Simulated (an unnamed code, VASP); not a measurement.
# Two plane-wave programs on HBr

```
H Br
1.0
     2.90700   -2.58400    0.00000
     2.90700    2.58400    0.00000
     0.00000    0.00000    5.33330
H Br
2 2
Cartesian
  2.9070 -2.1964 4.3786
  2.9070 2.1964 1.7120
  2.9070 -1.2920 0.0000
  2.9070 1.2920 2.6667
```

Change from the starting cell: strain -0.050 along x and y, -0.050 along z, atoms carried along.

Alike in both runs: task single point; functional PBEsol; k mesh 6 × 6 × 4; occupations gaussian, width 0.05 eV; no spin polarisation.

```csv
,VASP,unnamed code
version,VASP 6.6.1,unnamed code
potentials or method,"VASP PAW PBE potentials, release 64 (H, Br)","scalar-relativistic, plane waves, PAW"
plane-wave cutoff (eV),520,420
valence electrons in the cell,16,16
```

The unnamed code gave:

```
gap on the k mesh at the Fermi level (eV)       : 4.90
least direct gap on the mesh (eV)               : 4.90
pressure (GPa)                                  : 8.7
largest component of the traceless stress (GPa) : 7.58
rms of the force components (eV/Å)              : 2.481
```

**Question.** Which values does VASP return?

**Answer.** gap on the k mesh at the Fermi level (eV): 4.90; least direct gap on the mesh (eV): 4.90; pressure (GPa): 8.7; largest component of the traceless stress (GPa): 7.63; rms of the force components (eV/Å): 2.497.

Atom by atom the forces differ by 0.015 eV/Å (rms over components). The functional is the same, so the differences come from potentials, cutoffs and numerics.

Caveats: the PAW data sets were made with another functional, which shifts forces and pressure a little (VASP). A k mesh can miss the band edges.

Run times:

|  | VASP | unnamed code |
| --- | --- | --- |
| wall time | not given | 3.2 s |
| run on | 1 core | 1 thread |
| processor | Intel Xeon Platinum 8488C (Sapphire Rapids) | not recorded |
| launch command | `mpirun -np 1 vasp_std > vasp.out` | `dft run input.yaml --threads 1 --pin off --max-ram 1228MiB --backend cpu --events-out ev --progress --plain --runs-dir out` |

Each time is that of a single run on a shared host, so it is rough. A run may also have computed things that aren't shown. The unnamed code was a development build.
